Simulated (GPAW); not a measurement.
Zr2AlSi, 4 atoms in the cell. Symmetry: Amm2, No. 38, orthorhombic system. Conventional cell: a = 3.849 Å, b = 3.854 Å, c = 10.181 Å, α = 90.00°, β = 90.00°, γ = 90.00°. Zr (site symmetry mm2) has 4 Al at 2.80 Å and 3 Si at 2.82 to 2.98 Å as nearest neighbours. Around Zr (site symmetry mm2) lie 4 Si at 2.80 Å and 3 Al at 2.82 to 2.98 Å. Si (site symmetry mm2) is surrounded by 2 Al at 2.52 Å and 5 Zr at 2.80 to 2.82 Å. Al (site symmetry mm2) is surrounded by 2 Si at 2.52 Å and 5 Zr at 2.80 to 2.82 Å. The cell comes from a database or a generator and needn't be the stable form of this composition.

```yaml
Program: GPAW 26.7.0
Task: band structure
Functional: LDA
Potentials_or_basis: the program's PAW data sets (release 1.2.1) made for this functional
Cutoff: 600 eV
Basis: pw
k_mesh: 6 × 6 × 6
Occupations: fermi-dirac, width 0.05 eV
Spin: no spin polarisation
Maxiter: 150
Band_path: GXSRAZGYX1A1TY,ZT
Band_points: 80
```

Potentials or basis: the program's PAW data sets (release 1.2.1) made for this functional, pw.

Run with:

```console
$ OMP_NUM_THREADS=1 python run.py
```

Hardware: 1 thread of Arm Neoverse V1, with other jobs on the host.

Task: How long does it take, and how much memory?

Result: Run time: 3.8 min on 1 thread of Arm Neoverse V1 (shared host), peak memory 0.52 GiB. Counts: scf iterations 16, plane waves 2544, bands 31, k points 52.
